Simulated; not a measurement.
A plane-wave DFT run (scalar-relativistic PAW potentials unless the input names others): input and command.

```yaml
crystal:
  lattice:
    - [12.8, 0.0, 0.0]
    - [0.0, 13.1, 0.0]
    - [0.0, 0.0, 2.6017845442]
  atoms:
    - { symbol: Rh, position: [0.3501495748, 0.6312158183, 0.0] }
    - { symbol: Rh, position: [0.6350148089, 0.3540652572, 0.0] }
    - { symbol: Rh, position: [0.689773164, 0.6861434171, 0.0] }
    - { symbol: Rh, position: [0.3204448188, 0.4659411974, 0.5] }
    - { symbol: Rh, position: [0.6713794629, 0.5200436283, 0.5] }
    - { symbol: Rh, position: [0.4660004809, 0.3243414313, 0.5] }
    - { symbol: Rh, position: [0.5198636829, 0.6674727607, 0.5] }
    - { symbol: Rh, position: [0.4950294794, 0.4950505393, 0.0] }
basis:
  ecutwfc: 420
kpoints:
  mp_grid: { grid: [1, 1, 14] }
hamiltonian:
  xc: pbesol
scf:
  max_iter: 100
output:
  forces: true
  eigenvalues: true
  stress: true
```

```bash
dft run input.yaml --threads 4 --pin off --max-ram 11264MiB --backend cpu --events-out ev --progress --plain --runs-dir out
```

Problem. Will this input run?

Solution. The program refuses it, because of no occupation method (scf.occupations: {"method": "gaussian", "width": 0.05} → not typed). With the sound run's settings it is accepted.

Abridged log:
```
Error: YAML parse error: `scf.occupations.method` is required: fixed only where the cell keeps a band gap throughout the run, explicit beside scf.occupations.values (under evaluate: without them), else a smearing such as fermi_dirac (scf.occupations.width is optional; its entry in the input reference gives the default)
```